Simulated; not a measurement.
Wanted: the native input for a run.

- Task: relaxation of cell and atoms
- Functional: LDA
- Potentials or basis: all-electron LAPW, scalar-relativistic
- Basis error allowed: 0.002 eV/atom
- k mesh: 7 × 7 × 7
- Occupations: fermi-dirac, width 0.05 eV
- Spin: no spin polarisation

Mo2N:

```
Mo N
1.0
    -2.10000    2.10000    4.00000
     2.10000   -2.10000    4.00000
     2.10000    2.10000   -4.00000
Mo N
4 2
Cartesian
  0.0000 0.0000 5.9360
  2.1000 0.0000 3.9360
  2.1000 0.0000 0.0640
  0.0000 0.0000 2.0640
  0.0000 2.1000 2.0000
  0.0000 0.0000 0.0000
```

The input as run:

input.yaml

```yaml
crystal:
  lattice:
    - [-2.1, 2.1, 4.0]
    - [2.1, -2.1, 4.0]
    - [2.1, 2.1, -4.0]
  atoms:
    - { symbol: Mo, position: [0.742, 0.742, 0.0] }
    - { symbol: Mo, position: [0.492, 0.992, 0.5] }
    - { symbol: Mo, position: [0.008, 0.508, 0.5] }
    - { symbol: Mo, position: [0.258, 0.258, 0.0] }
    - { symbol: "N", position: [0.75, 0.25, 0.5] }
    - { symbol: "N", position: [0.0, 0.0, 0.0] }
kpoints:
  mp_grid: { grid: [7, 7, 7] }
scf:
  occupations: { method: fermi_dirac, width: 0.05 }
hamiltonian:
  xc: lda
  pseudopotentials: { kind: all_electron, lapw: { basis_error: 0.002 } }
output:
  forces: true
  stress: true
relax:
  f_tol: 0.02
  max_steps: 60
  cell: {}
```

Potentials or basis: all-electron LAPW, scalar-relativistic.

The run is started by

```sh
$ dft run input.yaml --threads 4 --pin off --max-ram 12288MiB --backend cpu --events-out ev --progress --plain --runs-dir out
```

Results of the run:

The relaxed volume is 11.56 Å³/atom. The relaxed cell is a = 4.929 Å, b = 4.929 Å, c = 4.929 Å, α = 129.57°, β = 129.57°, γ = 74.10° and the space group after relaxing (to 0.05 Å) is I4_1/amd (No. 141). The energy gained by relaxing is 5.7 meV/atom, the ionic steps are 6 and the pressure after relaxing is 0.0 GPa.

Caveat: the k mesh is thin for a metal, which can move the energy by tens of meV per atom.

Run time: 3.2 min on 4 threads of Intel(R) Xeon(R) Processor @ 2.50GHz (Skylake/Cascade Lake), with other jobs on the host, peak memory 0.86 GiB.
